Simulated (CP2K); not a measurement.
Crystal: Ni.

```
CELL_PARAMETERS angstrom
2.39667 0.00000 0.00000
-0.79889 2.25960 0.00000
-0.79889 -1.12980 1.95687
ATOMIC_POSITIONS crystal
Ni 0.00000 0.00000 0.00000
```

This isn't the form of Ni at room conditions, which is fcc.

* Program: CP2K 2026.2
* Task: single point
* Functional: PBE
* Potentials or basis: GTH_POTENTIALS Ni GTH-PBE-q18; TZVP-MOLOPT-SR-GTH basis
* Density cutoff: 8163 eV
* k mesh: 13 × 13 × 13
* Occupations: fermi-dirac, width 0.05 eV
* Spin: collinear spin, ferromagnetic start
* Starting moments: [1.0] μB

On this cell: pressure 8.5 GPa; net moment 0.61 μB per cell; site moments Ni +0.61 μB.

The same run follows on a disturbed copy (cell strained at random at fixed volume):

```
CELL_PARAMETERS angstrom
2.41580 0.00000 0.00000
-0.71972 2.23537 0.00000
-0.87776 -1.16595 1.96241
ATOMIC_POSITIONS crystal
Ni 0.97925 0.97687 0.98052
```

What does the disturbed cell give?

The energy moves by +10.8 meV/atom; pressure 9.1 GPa; net moment 0.61 μB per cell; site moments Ni +0.61 μB.

Stress tensor (GPa, compression positive):
```
 5.79 -2.35  3.21
-2.35 16.03  3.81
 3.21  3.81  5.37
```

Caveats: the basis of atomic orbitals isn't converged, which shifts pressures, moduli and gaps.

Time and hardware: of two timed runs behind this (PBE single point), the shorter needed 2.9 min of wall time and the longer 11 min, on 2 threads of Arm Neoverse V2. Launch command: `OMP_NUM_THREADS=2 cp2k.psmp -i ni_scf.inp -o ni_scf.out`. The hosts were shared with other jobs.
